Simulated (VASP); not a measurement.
# ErSi2 (P6/mmm) in VASP: a series of runs, part 2 of 2

VASP 6.6.1. Earlier steps stand in the parts before.

## (4) Single point, PBE, collinear spin, ferromagnetic start

The input, INCAR:

```
SYSTEM = ErSi2
  ADDGRID = .False.
  ALGO = Normal
  EDIFF = 1E-6
  ENCUT = 400
  GGA = PE
  ISIF = 2
  ISMEAR = 0
  ISPIN = 2
  LASPH = .True.
  LCHARG = .False.
  LMAXMIX = 6
  LORBIT = 11
  LREAL = .False.
  LWAVE = .False.
  MAGMOM = 3 0 0
  NBANDS = 20
  NELM = 100
  PREC = Accurate
  SIGMA = 0.05
```

The input, KPOINTS:

```
k-points
0
Gamma
  3 3 3
  0 0 0
```

The input, POSCAR:

```
ErSi2
1.0
    4.0700706060      0.0000000000      0.0000000000
   -2.0350353030      3.5247845400      0.0000000000
    0.0000000000      0.0000000000      3.8615268000
Er Si
1 2
Direct
    0.0000000000      0.0000000000      0.0000000000
    0.3333333333      0.6666666667      0.5000000000
    0.6666666667      0.3333333333      0.5000000000
```

Potentials or basis: VASP PAW PBE potentials, release 64 (Er_3, Si), 4f in core.

The run is started by

```sh
$ cat potpaw_PBE.64/Er_3/POTCAR potpaw_PBE.64/Si/POTCAR > POTCAR
$ mpirun -np 1 vasp_std > vasp.out
```

OUTCAR:

```text
SYSTEM = ErSi2
   EDIFF = 1E-6
   ENCUT = 400
   GGA = PE
   ISIF = 2
   ISMEAR = 0
   ISPIN = 2
   LASPH = .True.
   LORBIT = 11
   LREAL = .False.
   NELM = 100
   PREC = Accurate

 Found      6 irreducible k-points:

 Following reciprocal coordinates:
            Coordinates               Weight
  0.000000  0.000000  0.000000      1.000000
  0.333333  0.000000  0.000000      6.000000
  0.333333  0.333333  0.000000      2.000000
  0.000000  0.000000  0.333333      2.000000
  0.333333  0.000000  0.333333     12.000000
  0.333333  0.333333  0.333333      4.000000
   k-points           NKPTS =      6   k-points in BZ     NKDIM =      6   number of bands    NBANDS=     20
   number of dos      NEDOS =    301   number of ions     NIONS =      3
   total plane-waves  NPLWV =  21952
   dimension x,y,z NGX =    28 NGY =   28 NGZ =   28
   dimension x,y,z NGXF=    56 NGYF=   56 NGZF=   56
   ions per type =               1   2
   NGX,Y,Z   is equivalent  to a cutoff of  11.44, 11.44, 12.05 a.u.
   NGXF,Y,Z  is equivalent  to a cutoff of  22.87, 22.87, 24.11 a.u.
 SYSTEM =  ErSi2
   PREC   = accura    normal or accurate (medium, high low for compatibility)
   ISTART =      0    job   : 0-new  1-cont  2-samecut
   ICHARG =      2    charge: 1-file 2-atom 10-const
   ISPIN  =      2    spin polarized calculation?
   LNONCOLLINEAR =      F non collinear calculations
   LSORBIT =      F    spin-orbit coupling
   LASPH  =      T    aspherical Exc in radial PAW
   ENCUT  =  400.0 eV  29.40 Ry    5.42 a.u.   6.64  6.64  6.30*2*pi/ulx,y,z
   NELM   =    100;   NELMIN=  2; NELMDL= -5     # of ELM steps
   EDIFF  = 0.1E-05   stopping-criterion for ELM
   LREAL  =      F    real-space projection
   EDIFFG = 0.1E-04   stopping-criterion for IOM
   NSW    =      0    number of steps for IOM
   IBRION =     -1    ionic relax: 0-MD 1-quasi-New 2-CG
   NFREE  =      0    steps in history (QN), initial steepest desc. (CG)
   ISIF   =      2    stress and relaxation
   ISYM   =      2    0-nonsym 1-usesym 2-fastsym
   POTIM  = 0.5000    time-step for ionic-motion
   TEBEG  =    0.0;   TEEND  =   0.0 temperature during run
   PSTRESS=    0.0 pullay stress
   NELECT =      17.0000    total number of electrons
   NUPDOWN=      -1.0000    fix difference up-down
   EMIN   =  10.00;   EMAX   =-10.00  energy-range for DOS
   EFERMI =   0.00;   METHOD = LEGACY
   ISMEAR =     0;   SIGMA  =   0.05  broadening in eV -4-tet -1-fermi 0-gaus
   EFERMI_NEDOS =   21; number of points for ismear=-14 and -15
[... 39 lines left out ...]
 fundamental gap:      0.0649043310
 Fermi energy:         6.6797147995

 spin component 1

 k-point     1 :       0.0000    0.0000    0.0000
  band No.  band energies     occupation
      1     -17.7335      1.00000
      2     -17.7335      1.00000
      3     -17.6704      1.00000
      4      -5.2198      1.00000
      5       3.5789      1.00000
      6       3.5789      1.00000
[... 114 lines left out ...]
      6       1.7205      1.00000
[... 12 lines left out ...]
     19      17.6510      0.00000
     20      18.6156      0.00000
 Fermi energy:         6.6797147995

 spin component 2

 k-point     1 :       0.0000    0.0000    0.0000
  band No.  band energies     occupation
      1     -17.7306      1.00000
      2     -17.7306      1.00000
      3     -17.6587      1.00000
      4      -5.1212      1.00000
      5       3.6293      1.00000
      6       3.6293      1.00000
[... 127 lines left out ...]
     19      17.7500      0.00000
     20      18.7572      0.00000

------------------------ aborting loop because EDIFF is reached ----------------------------------------

  FORCE on cell =-STRESS in cart. coord.  units (eV):
  Direction    XX          YY          ZZ          XY          YZ          ZX
  --------------------------------------------------------------------------------------
  -------------------------------------------------------------------------------------
  Total        0.7298493      0.7298493      1.2047537      0.0000000     -0.0000000      0.0000000
  in kB       21.1081513     21.1081513     34.8429795      0.0000000     -0.0000000      0.0000000
  external PRESSURE =      25.6864274 kB  Pullay stress =       0.0000000 kB

 VOLUME and BASIS-vectors are now :
 -----------------------------------------------------------------------------
  energy-cutoff  :      400.00
  volume of cell :       55.40
      direct lattice vectors                 reciprocal lattice vectors
     4.070070606  0.000000000  0.000000000     0.245695983  0.141852642  0.000000000
    -2.035035303  3.524784540  0.000000000     0.000000000  0.283705284  0.000000000
     0.000000000  0.000000000  3.861526800     0.000000000  0.000000000  0.258964925

 POSITION                                       TOTAL-FORCE (eV/Angst)
 -----------------------------------------------------------------------------------
      0.00000      0.00000      0.00000        -0.000000      0.000000      0.000000
     -0.00000      2.34986      1.93076        -0.000000      0.000000      0.000000
      2.03504      1.17493      1.93076         0.000000     -0.000000      0.000000
 -----------------------------------------------------------------------------------
    total drift:                               -0.000000      0.000000     -0.000000

  FREE ENERGIE OF THE ION-ELECTRON SYSTEM (eV)
  ---------------------------------------------------
  free  energy   TOTEN  =       -17.1717099894 eV

  energy  without entropy=      -17.1652616174  energy(sigma->0) =      -17.16848580

 total charge

# of ion       s       p       d       tot
------------------------------------------
    1        0.328   6.694   1.284   8.305
    2        0.778   0.909   0.000   1.688
    3        0.778   0.909   0.000   1.688
--------------------------------------------------
tot          1.884   8.513   1.284  11.681

 magnetization (x)

# of ion       s       p       d       tot
------------------------------------------
    1        0.010   0.026   0.005   0.041
    2        0.037   0.012   0.000   0.049
    3        0.037   0.012   0.000   0.049
--------------------------------------------------
tot          0.084   0.050   0.005   0.139
```

OSZICAR:

```text
N       E                     dE             d eps       ncg     rms          rms(c)
DAV:   1     0.383897921714E+02    0.38390E+02   -0.62028E+03   764   0.670E+02
DAV:   2    -0.147178462810E+02   -0.53108E+02   -0.49217E+02   768   0.231E+02
DAV:   3    -0.164422065787E+02   -0.17244E+01   -0.17112E+01   752   0.360E+01
DAV:   4    -0.164517111839E+02   -0.95046E-02   -0.95001E-02   664   0.187E+00
DAV:   5    -0.164521111271E+02   -0.39994E-03   -0.39991E-03   752   0.350E-01    0.238E+01
DAV:   6    -0.171172852020E+02   -0.66517E+00   -0.32854E-01   768   0.589E+00    0.144E+01
DAV:   7    -0.171549971857E+02   -0.37712E-01   -0.21110E-01   760   0.374E+00    0.789E+00
DAV:   8    -0.171789963310E+02   -0.23999E-01   -0.70749E-02   752   0.209E+00    0.124E+00
DAV:   9    -0.171738638433E+02    0.51325E-02   -0.17600E-02   768   0.102E+00    0.458E-01
DAV:  10    -0.171717422425E+02    0.21216E-02   -0.14693E-03   744   0.320E-01    0.161E-01
DAV:  11    -0.171717251583E+02    0.17084E-04   -0.39414E-04   728   0.125E-01    0.802E-02
DAV:  12    -0.171717171261E+02    0.80321E-05   -0.54655E-05   736   0.574E-02    0.248E-02
DAV:  13    -0.171717146901E+02    0.24361E-05   -0.62539E-06   752   0.222E-02    0.102E-02
DAV:  14    -0.171717112849E+02    0.34051E-05   -0.38976E-07   408   0.105E-02    0.467E-03
DAV:  15    -0.171717100227E+02    0.12622E-05   -0.24293E-07   356   0.727E-03    0.163E-03
DAV:  16    -0.171717099894E+02    0.33333E-07   -0.96749E-08   336   0.481E-03
   1 F= -.17171710E+02 E0= -.17168486E+02  d E =-.644837E-02  mag=     0.2589
```

stdout:

```text
POSCAR found type information on POSCAR ErSi
 POSCAR found :  2 types and       3 ions
 scaLAPACK will be used
 LDA part: xc-table for (Slater+PW92), standard interpolation
 POSCAR, INCAR and KPOINTS ok, starting setup
 FFT: planning ... GRIDC
 FFT: planning ... GRID_SOFT
 FFT: planning ... GRID
 WAVECAR not read
 entering main loop
```

Hardware: 1 thread of Intel Xeon Platinum 8488C (Sapphire Rapids), shared host.

These settings aren't checked as converged: the numbers below hold their error.

Results:

- Free energy: -17.1717 eV
- Pressure: 2.6 GPa
- Band gap on the k mesh: none (metal or under the smearing width)
- Net moment: 0.26 μB per cell
- Site moments: Er +0.04; Si +0.05 μB
- Valence electrons inside the program's atomic spheres: Er 8.30; Si 1.69

Caveat: the k mesh is coarse (spacing up to 0.59 Å⁻¹), so the values aren't converged; the magnetic or orbital state may not be the lowest; spin-orbit coupling is left out, which moves the levels of the heavy elements; the 4f electrons are frozen in the core as for a trivalent ion, so they carry no moment and show no levels.

## (5) Single point, PBE, collinear spin, ferromagnetic start

INCAR, as its differences from that of step 4:

```diff
@@ -4,3 +4,3 @@
   EDIFF = 1E-6
-  ENCUT = 400
+  ENCUT = 250
   GGA = PE
```

The input, KPOINTS:

```
k-points
0
Gamma
  4 4 4
  0 0 0
```

POSCAR is that of step 4.

Potentials or basis: VASP PAW PBE potentials, release 64 (Er_3, Si), 4f in core.

The run is started by

```sh
$ cat potpaw_PBE.64/Er_3/POTCAR potpaw_PBE.64/Si/POTCAR > POTCAR
$ mpirun -np 1 vasp_std > vasp.out
```

OUTCAR:

```text
SYSTEM = ErSi2
   EDIFF = 1E-6
   ENCUT = 250
   GGA = PE
   ISIF = 2
   ISMEAR = 0
   ISPIN = 2
   LASPH = .True.
   LORBIT = 11
   LREAL = .False.
   NELM = 100
   PREC = Accurate

 Found     12 irreducible k-points:

 Following reciprocal coordinates:
            Coordinates               Weight
  0.000000  0.000000  0.000000      1.000000
  0.250000  0.000000  0.000000      6.000000
  0.500000  0.000000  0.000000      3.000000
  0.250000  0.250000  0.000000      6.000000
  0.000000  0.000000  0.250000      2.000000
  0.250000  0.000000  0.250000     12.000000
   k-points           NKPTS =     12   k-points in BZ     NKDIM =     12   number of bands    NBANDS=     20
   number of dos      NEDOS =    301   number of ions     NIONS =      3
   total plane-waves  NPLWV =  11520
   dimension x,y,z NGX =    24 NGY =   24 NGZ =   20
   dimension x,y,z NGXF=    48 NGYF=   48 NGZF=   40
   ions per type =               1   2
   NGX,Y,Z   is equivalent  to a cutoff of   9.80,  9.80,  8.61 a.u.
   NGXF,Y,Z  is equivalent  to a cutoff of  19.61, 19.61, 17.22 a.u.
 SYSTEM =  ErSi2
   PREC   = accura    normal or accurate (medium, high low for compatibility)
   ISTART =      0    job   : 0-new  1-cont  2-samecut
   ICHARG =      2    charge: 1-file 2-atom 10-const
   ISPIN  =      2    spin polarized calculation?
   LNONCOLLINEAR =      F non collinear calculations
   LSORBIT =      F    spin-orbit coupling
   LASPH  =      T    aspherical Exc in radial PAW
   ENCUT  =  250.0 eV  18.37 Ry    4.29 a.u.   5.25  5.25  4.98*2*pi/ulx,y,z
   NELM   =    100;   NELMIN=  2; NELMDL= -5     # of ELM steps
   EDIFF  = 0.1E-05   stopping-criterion for ELM
   LREAL  =      F    real-space projection
   EDIFFG = 0.1E-04   stopping-criterion for IOM
   NSW    =      0    number of steps for IOM
   IBRION =     -1    ionic relax: 0-MD 1-quasi-New 2-CG
   NFREE  =      0    steps in history (QN), initial steepest desc. (CG)
   ISIF   =      2    stress and relaxation
   ISYM   =      2    0-nonsym 1-usesym 2-fastsym
   POTIM  = 0.5000    time-step for ionic-motion
   TEBEG  =    0.0;   TEEND  =   0.0 temperature during run
   PSTRESS=    0.0 pullay stress
   NELECT =      17.0000    total number of electrons
   NUPDOWN=      -1.0000    fix difference up-down
   EMIN   =  10.00;   EMAX   =-10.00  energy-range for DOS
   EFERMI =   0.00;   METHOD = LEGACY
   ISMEAR =     0;   SIGMA  =   0.05  broadening in eV -4-tet -1-fermi 0-gaus
[... 40 lines left out ...]
 fundamental gap:      0.0426117337
 Fermi energy:         7.4402791798

 spin component 1

 k-point     1 :       0.0000    0.0000    0.0000
  band No.  band energies     occupation
      1     -17.6169      1.00000
      2     -17.6169      1.00000
      3     -17.5759      1.00000
      4      -5.2198      1.00000
      5       3.5683      1.00000
      6       3.5683      1.00000
[... 127 lines left out ...]
     19      17.5257      0.00000
     20      17.9277      0.00000

 [... further k-points ...]

 spin component 2

 k-point     1 :       0.0000    0.0000    0.0000
  band No.  band energies     occupation
      1     -17.6262      1.00000
      2     -17.6262      1.00000
      3     -17.5839      1.00000
      4      -5.2388      1.00000
      5       3.5503      1.00000
      6       3.5503      1.00000
[... 127 lines left out ...]
     19      17.5073      0.00000
     20      17.8999      0.00000

 [... further k-points ...]

------------------------ aborting loop because EDIFF is reached ----------------------------------------

  FORCE on cell =-STRESS in cart. coord.  units (eV):
  Direction    XX          YY          ZZ          XY          YZ          ZX
  --------------------------------------------------------------------------------------
  -------------------------------------------------------------------------------------
  Total        0.3389424      0.3389424      1.3522604     -0.0000000     -0.0000000      0.0000000
  in kB        9.8026358      9.8026358     39.1090570     -0.0000000     -0.0000000      0.0000000
  external PRESSURE =      19.5714428 kB  Pullay stress =       0.0000000 kB

 VOLUME and BASIS-vectors are now :
 -----------------------------------------------------------------------------
  energy-cutoff  :      250.00
  volume of cell :       55.40
      direct lattice vectors                 reciprocal lattice vectors
     4.070070606  0.000000000  0.000000000     0.245695983  0.141852642  0.000000000
    -2.035035303  3.524784540  0.000000000     0.000000000  0.283705284  0.000000000
     0.000000000  0.000000000  3.861526800     0.000000000  0.000000000  0.258964925

 POSITION                                       TOTAL-FORCE (eV/Angst)
 -----------------------------------------------------------------------------------
      0.00000      0.00000      0.00000        -0.000000      0.000000      0.000000
     -0.00000      2.34986      1.93076        -0.000000      0.000000     -0.000000
      2.03504      1.17493      1.93076         0.000000      0.000000      0.000000
 -----------------------------------------------------------------------------------
    total drift:                               -0.000000      0.000000      0.000000

  FREE ENERGIE OF THE ION-ELECTRON SYSTEM (eV)
  ---------------------------------------------------
  free  energy   TOTEN  =       -16.9114131090 eV

  energy  without entropy=      -16.9067003759  energy(sigma->0) =      -16.90905674

 total charge

# of ion       s       p       d       tot
------------------------------------------
    1        0.331   6.668   1.315   8.313
    2        0.780   0.914   0.000   1.694
    3        0.780   0.914   0.000   1.694
--------------------------------------------------
tot          1.891   8.495   1.315  11.701

 magnetization (x)

# of ion       s       p       d       tot
------------------------------------------
    1       -0.006  -0.002  -0.013  -0.021
    2       -0.003  -0.002   0.000  -0.005
    3       -0.003  -0.002   0.000  -0.005
--------------------------------------------------
tot         -0.012  -0.007  -0.013  -0.032
```

stdout:

```text
POSCAR found type information on POSCAR ErSi
 POSCAR found :  2 types and       3 ions
 scaLAPACK will be used
 LDA part: xc-table for (Slater+PW92), standard interpolation
 POSCAR, INCAR and KPOINTS ok, starting setup
 FFT: planning ... GRIDC
 FFT: planning ... GRID_SOFT
 FFT: planning ... GRID
 WAVECAR not read
 entering main loop
```

The run converged, but some of its settings lie outside the range that counts as converged, so its numbers aren't taken as properties of the crystal.

Results:

- Free energy: -16.9114 eV
- Band gap on the k mesh: none (metal or under the smearing width)
- Net moment: -0.07 μB per cell
- Site moments: Er -0.02; Si -0.01 μB
- Valence electrons inside the program's atomic spheres: Er 8.31; Si 1.69

Caveat: the k mesh is coarse (spacing up to 0.45 Å⁻¹), so the values aren't converged; the cutoff is under 1.25 times the usual one of these potentials, so pressure, stress and relaxed cells hold a basis-set (Pulay) error; the magnetic or orbital state may not be the lowest; spin-orbit coupling is left out, which moves the levels of the heavy elements; the 4f electrons are frozen in the core as for a trivalent ion, so they carry no moment and show no levels.
